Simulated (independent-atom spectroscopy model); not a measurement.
X-ray fluorescence of KTiPSe₅

Material: KTiPSe₅, density 3.691 g/cm³ (from a DFT-relaxed cell). Calculated with the Sherman equation for a thick sample under monochromatic light: primary fluorescence only, ideal detector. Only a fixed set of main lines is modelled (Kα, Kβ; from Sc Lℓ, Lη, Lα, Lβ1-4,6,15, Lγ1-3; from Gd Mα and Mβ, which are rough), and Siegbahn partners within 80 eV are merged at their weighted mean. Lines under 1 keV or 0.3 % are left out.

Conditions: 15 keV photons, incidence 45°, take-off 45° from the surface.

```csv
energy (keV),assignment,relative intensity,depth (μm)
4.509,"Ti Kα1,2",0.45,4.1
11.208,"Se Kα1,2",100.0,15
12.494,"Se Kβ1,3",16.3,17
12.652,Se Kβ2,0.90,17
```

The depth is the 1/e sampling depth of each line in this geometry.

**Question.** How do the shares of the listed intensity compare with the atomic fractions?

**Answer.** Se: 99.6 % of the intensity, 62.5 % of the atoms; Ti: 0.4 % of the intensity, 12.5 % of the atoms. Excitation, fluorescence yield and absorption in the matrix differ from line to line. No peak is listed for K, P (not excited, outside the range or under the cut).
